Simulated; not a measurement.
# BiBrO (P4/nmm): reference runs

Reference runs on BiBrO: the cell as given and a disturbed copy.

Program: an electronic-structure code. These are calculated values, not measurements. Logs are shortened: lines on timing, memory, paths and dates and some standing lists are left out, and cuts for length are marked.

## Step 1: The crystal as given

The structure is tetragonal, space group P4/nmm (No. 129). The conventional cell has a = 3.916 Å, b = 3.916 Å, c = 8.077 Å, α = 90.00°, β = 90.00°, γ = 90.00°. Bi (site symmetry 4mm) is surrounded by 4 O at 2.32 Å. Br (site symmetry 4mm) is surrounded by 4 Bi at 3.18 Å and 4 O at 3.42 Å. Around O (site symmetry -4m2) lie 4 Bi at 2.32 Å.

## Step 2: Single point, PBE

The input, input.yaml:

```yaml
crystal:
  lattice:
    - [3.916, 0.0, 0.0]
    - [0.0, 3.916, 0.0]
    - [0.0, 0.0, 8.077]
  atoms:
    - { symbol: Bi, position: [0.5, 0.0, 0.846] }
    - { symbol: Bi, position: [0.0, 0.5, 0.154] }
    - { symbol: Br, position: [0.5, 0.0, 0.347] }
    - { symbol: Br, position: [0.0, 0.5, 0.653] }
    - { symbol: O, position: [0.5, 0.5, 0.0] }
    - { symbol: O, position: [0.0, 0.0, 0.0] }
hamiltonian:
  xc: pbe
  pseudopotentials: { kind: paw }
kpoints:
  mp_grid: { grid: [7, 7, 4] }
scf:
  occupations: { method: fermi_dirac, width: 0.05 }
output:
  forces: true
  stress: true
  eigenvalues: true
  write_density: true
  write_potential: true
  elf: true
  volumetric_format: npy
```

Potentials or basis: built-in PAW.

On the command line:

```console
$ dft run input.yaml --threads 2 --pin off --max-ram 5120MiB --backend cpu --events-out ev --progress --plain --runs-dir out
```

The log of the run:

```text
Warning: RAYON_NUM_THREADS=2 ignored (pool sized by the plan → 2); use --threads N
Engine: dft, aarch64-unknown-linux-gnu
Pseudopotentials: kind: paw
Pseudopotential: Bi, paw, valence charge 15, recommended cutoff 420 eV (normal), Bi.paw
Pseudopotential: Br, paw, valence charge 7, recommended cutoff 420 eV (normal), Br.paw
Pseudopotential: O, paw, valence charge 6, recommended cutoff 420 eV (normal), O.paw
Functional definition: PBE
  parameter kappa = 0.804
  parameter beta = 0.06672455060314922
  exchange = pbe_x(kappa = kappa, mu = beta*pi^2/3)
  correlation = pbe_c(beta = beta)
Crystal: 6 atoms, lattice volume = 123.861 Å³
Basis set: ecut = 420 eV, 2419 PW (Γ), exchange–correlation on 54×54×108 points (8 copies of the dense FFT grid, shifted against one another)
Bands: 34, of which v1, the nominal top of the filled ones, is band 28 counted from 1 (27 counted from 0)
Symmetry: 16 space group operations
Space group: P4/nmm (ITA 129), of the structure as read, at distance tolerance 5.0e-5 Å
k-points: 30 of 196
Non-local potential: Bi, projectors of the file, l = 0: 2, l = 1: 2, l = 2: 2, l = 3: 2
Non-local potential: Br, projectors of the file, l = 0: 2, l = 1: 2, l = 2: 2
Non-local potential: O, projectors of the file, l = 0: 2, l = 1: 2, l = 2: 1
PAW form: soft (Blöchl's): semilocal exchange-correlation on the pseudo side does not see the compensation charge
PAW one-centre angular grid: Bi, 590 points (default); XC on 64 Gauss nodes
PAW one-centre angular grid: Br, 110 points (default); XC on 64 Gauss nodes
PAW one-centre angular grid: O, 110 points (default); XC on 64 Gauss nodes
Initial density: superposition of atomic densities (neutral atoms: chi_scale 0, normalization atom), corrected by the library's trained network
Initial wavefunctions: pseudopotential atomic-orbital guess
Functional: x = pbe(κ = 0.804, μ = 0.2195149727645171), c = pbe(β = 0.06672455060314922)
SCF iter   1: F=—  HF=-31496.004690 eV  |F-HF|=—  |Δ(HF+E_count)|=         —  Δρ=1.42e-3  dr2=2.56e-3  ethr=1.77e-3  ⟨swp⟩=6.9  Hψ=4744  notcnv=0
preconditioner: auto → Resta (q_TF=auto, 2.390 Å⁻¹)  ε∞=3.3  [insulator: Δε(μ)=2.165 eV  Ē_g=16.484 eV  σ=0.050 eV  W_gap=1.00  n_scr=30 (ndim 8)  ℏωp=25.0 eV  f_vac=0.002  D(μ)=0.00/eV (n_scr^D=0)  ε∞_Penn≈3.3]
SCF iter   2: F=—  HF=-31496.004268 eV  |F-HF|=—  |Δ(HF+E_count)|=   4.22e-4  Δρ=8.17e-4  dr2=1.21e-3  ethr=4.57e-6  ⟨swp⟩=3.0  Hψ=2434  notcnv=0  defer=3
SCF iter   3: F=—  HF=-31496.004724 eV  |F-HF|=—  |Δ(HF+E_count)|=   4.55e-4  Δρ=3.68e-4  dr2=1.81e-4  ethr=2.15e-6  ⟨swp⟩=2.6  Hψ=1669  notcnv=0  defer=3
SCF iter   4: F=—  HF=-31496.004685 eV  |F-HF|=—  |Δ(HF+E_count)|=   3.88e-5  Δρ=1.25e-4  dr2=1.90e-5  ethr=3.24e-7  ⟨swp⟩=2.7  Hψ=1682  notcnv=0  defer=3
SCF iter   5: F=—  HF=-31496.004679 eV  |F-HF|=—  |Δ(HF+E_count)|=   5.49e-6  Δρ=1.56e-5  dr2=2.82e-7  ethr=3.39e-8  ⟨swp⟩=3.0  Hψ=1868  notcnv=0  defer=3
SCF iter   6: F=-31496.004679 eV  HF=-31496.004679 eV  |F-HF|=3.69e-9  |Δ(HF+E_count)|=   1.69e-7  Δρ=2.35e-6  dr2=1.54e-8  ethr=1.79e-10  ⟨swp⟩=14.9  Hψ=8647  notcnv=0
SCF 1 converged in 6 iterations: F = -31496.004679 eV  dr2 = 1.54e-8
SCF converged after 6 iterations
Free energy (F): -31496.004679 eV
Harris-Foulkes:  -31496.004679 eV  (|F-HF|=3.69e-9)
Internal energy: -31496.004679 eV  (E = F + TS)
E sigma→0 (E₀):  -31496.004679 eV
Fermi energy:    8.771582 eV
--- Per-component energies (eV) ---
  E_band       = -223.176755
  E_kinetic    = 1220.649493
  E_local      = -5442.228846  (includes V_loc(G=0)·N_el)
  E_nonlocal   = 1365.854635
  E_hartree    = 1993.847509
  E_xc         = -982.150891
  E_vxc        = -687.459560  (∫ρ·V_xc dr)
  E_paw        = -26135.550628  (= ΣΔE_a)
  E_vpaw       = -667.694606  (= ΣTr[D̂ρ^β])
  E_aug_tail   = 0.004049  (compensation charges beyond the density's cutoff)
  E_ewald      = -3516.430001
  E_smearing   = -0.000000  (= −TS)
  E_closure    = 0.000000  (closes the sum)
  Σ components = -31496.004679   (vs F -31496.004679, Δ=0.00e0)
--- Forces (eV/Å), atoms counted from 1 ---
  atom   1  Bi    -0.00000000     0.00000000    -0.40872486
  atom   2  Bi     0.00000000     0.00000000     0.40872486
  atom   3  Br     0.00000000     0.00000000    -0.01326950
  atom   4  Br    -0.00000000     0.00000000     0.01326950
  atom   5  O     -0.00000000     0.00000000     0.00000000
  atom   6  O      0.00000000     0.00000000    -0.00000000
  max |Σ_I F_I| component: 5.55e-17 eV/Å
--- Stress (GPa, compression-positive) ---
        4.002314       0.000000      -0.000000
        0.000000       4.002314       0.000000
       -0.000000       0.000000       3.868863
  P = ⅓ Tr σ = 3.9578 GPa (39.578 kbar)
--- Band table (eV; the first three rows and the last of 30) ---
  k-point 0: bands = ["-14.6348", "-14.4369", "-14.4369", "-14.4281", "-14.4243", "-14.3952", "-14.3753", "-14.3660", "-14.3660", "-14.3467", "-11.0695", "-8.5714", "-6.0562", "-5.8356", "-1.9273", "0.3539", "2.8633", "2.8633", "5.6516", "5.8036", "5.8036", "5.9002", "6.4945", "6.5539", "6.5539", "6.8244", "6.8244", "6.9304", "10.0054", "10.9295", "12.5988", "12.5988", "14.2604", "14.2604"]
  k-point 1: bands = ["-14.6348", "-14.4369", "-14.4369", "-14.4281", "-14.4244", "-14.3952", "-14.3753", "-14.3661", "-14.3661", "-14.3467", "-11.0689", "-8.5714", "-6.1550", "-5.7253", "-1.9335", "0.3303", "2.8682", "2.8682", "5.6512", "5.7715", "5.7751", "5.7751", "6.4253", "6.4253", "6.5845", "7.0035", "7.0035", "7.1902", "9.8812", "10.5826", "12.5129", "12.5129", "14.3000", "14.3000"]
  k-point 2: bands = ["-14.6347", "-14.4369", "-14.4369", "-14.4281", "-14.4243", "-14.3951", "-14.3753", "-14.3661", "-14.3661", "-14.3467", "-11.0682", "-8.5714", "-6.2179", "-5.6507", "-1.9399", "0.3069", "2.8733", "2.8733", "5.6510", "5.6753", "5.7452", "5.7452", "6.3572", "6.3572", "6.6783", "7.1244", "7.1244", "7.4412", "9.8106", "10.1786", "12.4304", "12.4304", "14.3356", "14.3356"]
  k-point 29: bands = ["-14.6201", "-14.6118", "-14.4106", "-14.4079", "-14.3704", "-14.3694", "-14.3645", "-14.3644", "-14.3603", "-14.3560", "-9.4750", "-9.3306", "-5.4249", "-5.3963", "-2.4552", "-2.3040", "2.8423", "3.0692", "4.2030", "4.7817", "5.2537", "5.5568", "5.6233", "5.7377", "6.4630", "6.5640", "6.6309", "6.6383", "11.2754", "11.8048", "12.8507", "13.2490", "13.3387", "13.5136"]
```

It took 4.5 s on 2 threads of Arm Neoverse V2, shared host; peak memory 0.43 GiB.

Results:

* Free energy: -31496.0047 eV
* Pressure: 4.0 GPa
* Largest force: 0.409 eV/Å
* Band gap on the k mesh: 2.18 eV, indirect (least direct gap 2.37 eV)

Forces in eV/Å, atoms in the order of the input:
```
Bi   0.000  0.000 -0.409
Bi   0.000  0.000  0.409
Br   0.000  0.000 -0.013
Br   0.000  0.000  0.013
O    0.000  0.000  0.000
O    0.000  0.000  0.000
```

Caveat: odd divisions of the mesh miss points on the zone boundary, where band edges often lie, so the gap on the mesh can be too wide; spin-orbit coupling is left out, which as a rule narrows the gap of such compounds by several tenths of an eV.

## Step 3: Single point, PBE (atoms moved at random, drawn with an rms of 0.05 Å)

The input, input.yaml:

```yaml
crystal:
  lattice:
    - [3.916, 0.0, 0.0]
    - [0.0, 3.916, 0.0]
    - [0.0, 0.0, 8.077]
  atoms:
    - { symbol: Bi, position: [0.498945, -0.001646, 0.839579] }
    - { symbol: Bi, position: [0.009309, 0.502605, 0.149458] }
    - { symbol: Br, position: [0.513071, -0.002303, 0.346012] }
    - { symbol: Br, position: [0.001209, 0.495859, 0.652511] }
    - { symbol: O, position: [0.501326, 0.502817, -0.005289] }
    - { symbol: O, position: [0.018116, 0.003909, -0.000453] }
hamiltonian:
  xc: pbe
  pseudopotentials: { kind: paw }
kpoints:
  mp_grid: { grid: [7, 7, 4] }
scf:
  occupations: { method: fermi_dirac, width: 0.05 }
output:
  forces: true
  stress: true
  eigenvalues: true
```

Potentials or basis: built-in PAW.

On the command line:

```console
$ dft run input.yaml --threads 2 --pin off --max-ram 5120MiB --backend cpu --events-out ev --progress --plain --runs-dir out
```

The log of the run:

```text
Warning: RAYON_NUM_THREADS=2 ignored (pool sized by the plan → 2); use --threads N
Engine: dft, aarch64-unknown-linux-gnu
Pseudopotentials: kind: paw
Pseudopotential: Bi, paw, valence charge 15, recommended cutoff 420 eV (normal), Bi.paw
Pseudopotential: Br, paw, valence charge 7, recommended cutoff 420 eV (normal), Br.paw
Pseudopotential: O, paw, valence charge 6, recommended cutoff 420 eV (normal), O.paw
Functional definition: PBE
  parameter kappa = 0.804
  parameter beta = 0.06672455060314922
  exchange = pbe_x(kappa = kappa, mu = beta*pi^2/3)
  correlation = pbe_c(beta = beta)
Crystal: 6 atoms, lattice volume = 123.861 Å³
Basis set: ecut = 420 eV, 2419 PW (Γ), exchange–correlation on 54×54×108 points (8 copies of the dense FFT grid, shifted against one another)
Bands: 34, of which v1, the nominal top of the filled ones, is band 28 counted from 1 (27 counted from 0)
Symmetry: 1 space group operations
Space group: P1 (ITA 1), of the structure as read, at distance tolerance 5.0e-5 Å
k-points: 99 of 196 (time reversal used)
Non-local potential: Bi, projectors of the file, l = 0: 2, l = 1: 2, l = 2: 2, l = 3: 2
[... 30 lines left out ...]
  E_hartree    = 1985.524568
  E_xc         = -982.106909
  E_vxc        = -687.402621  (∫ρ·V_xc dr)
  E_paw        = -26135.548538  (= ΣΔE_a)
  E_vpaw       = -667.693979  (= ΣTr[D̂ρ^β])
  E_aug_tail   = 0.004034  (compensation charges beyond the density's cutoff)
  E_ewald      = -3525.249579
  E_smearing   = -0.000000  (= −TS)
  E_closure    = -0.000000  (closes the sum)
  Σ components = -31495.982333   (vs F -31495.982333, Δ=0.00e0)
--- Forces (eV/Å), atoms counted from 1 ---
  atom   1  Bi     0.12806410     0.06126423    -0.09637059
  atom   2  Bi    -0.04952288     0.00655646     0.48937082
  atom   3  Br    -0.06844982     0.03027585    -0.03603208
  atom   4  Br     0.09998774     0.04834016    -0.07456707
  atom   5  O      0.32021471    -0.05706999    -0.00247753
  atom   6  O     -0.43029439    -0.08936540    -0.27991846
  max |Σ_I F_I| component: 5.09e-6 eV/Å
--- Stress (GPa, compression-positive) ---
        3.763852      -0.009239      -0.749692
       -0.009239       4.221130      -0.135377
       -0.749692      -0.135377       3.670951
  P = ⅓ Tr σ = 3.8853 GPa (38.853 kbar)
--- Band table (eV; the first three rows and the last of 99) ---
  k-point 0: bands = ["-14.6283", "-14.4596", "-14.4494", "-14.4452", "-14.4093", "-14.4030", "-14.3552", "-14.3364", "-14.3353", "-14.3012", "-11.0207", "-8.5332", "-6.1234", "-5.8136", "-1.9217", "0.3516", "2.8842", "2.9479", "5.6614", "5.7902", "5.8746", "5.9069", "6.4824", "6.4930", "6.5050", "6.8304", "6.8586", "6.9619", "10.0224", "10.9321", "12.5638", "12.6621", "14.2073"]
  k-point 1: bands = ["-14.6283", "-14.4596", "-14.4494", "-14.4452", "-14.4093", "-14.4030", "-14.3552", "-14.3364", "-14.3353", "-14.3012", "-11.0200", "-8.5332", "-6.2037", "-5.7219", "-1.9273", "0.3269", "2.8893", "2.9533", "5.6557", "5.7383", "5.7602", "5.8912", "6.3822", "6.4057", "6.5891", "6.9991", "7.0047", "7.1990", "9.8953", "10.5958", "12.4746", "12.5773", "14.2452"]
  k-point 2: bands = ["-14.6283", "-14.4596", "-14.4493", "-14.4452", "-14.4093", "-14.4030", "-14.3552", "-14.3364", "-14.3353", "-14.3012", "-11.0193", "-8.5332", "-6.2609", "-5.6532", "-1.9330", "0.3025", "2.8945", "2.9589", "5.6371", "5.6580", "5.7280", "5.8583", "6.3270", "6.3534", "6.6840", "7.1143", "7.1184", "7.4358", "9.8161", "10.2082", "12.3902", "12.4958", "14.2796"]
  k-point 98: bands = ["-14.5897", "-14.5490", "-14.4451", "-14.4315", "-14.4225", "-14.3769", "-14.3668", "-14.3375", "-14.3236", "-14.3139", "-9.9054", "-9.3237", "-5.6965", "-5.4775", "-2.0599", "-1.4930", "2.9197", "3.3455", "4.3397", "4.5232", "4.9379", "5.4127", "6.3008", "6.4092", "6.7331", "6.8831", "7.2338", "7.3686", "11.4423", "11.8757", "12.4183", "12.6771", "13.3646"]
```

It took 16 s on 2 threads of Arm Neoverse V2, shared host; peak memory 0.55 GiB.

Results:

| Item | Value |
| --- | --- |
| Free energy | -31495.9823 eV |
| Pressure | 3.9 GPa |
| Largest force | 0.521 eV/Å |
| Band gap on the k mesh | 2.17 eV, indirect (least direct gap 2.38 eV) |

Forces in eV/Å, atoms in the order of the input:
```
Bi   0.128  0.061 -0.096
Bi  -0.050  0.007  0.489
Br  -0.068  0.030 -0.036
Br   0.100  0.048 -0.075
O    0.320 -0.057 -0.002
O   -0.430 -0.089 -0.280
```

Stress tensor (GPa, compression positive):
```
 3.76 -0.01 -0.75
-0.01  4.22 -0.14
-0.75 -0.14  3.67
```

Levels at points of the mesh, in eV from the valence-band top:
```csv
k point,band 25,band 26,band 27,band 28,band 29,band 30,band 31,band 32
"(0.00, 0.00, 0.00)",-1.14,-0.81,-0.78,-0.68,2.38,3.29,4.92,5.02
"(0.00, 0.00, -0.50)",-0.96,-0.53,-0.52,-0.21,2.17,2.56,4.75,4.85
```

Caveat: odd divisions of the mesh miss points on the zone boundary, where band edges often lie, so the gap on the mesh can be too wide; spin-orbit coupling is left out, which as a rule narrows the gap of such compounds by several tenths of an eV.
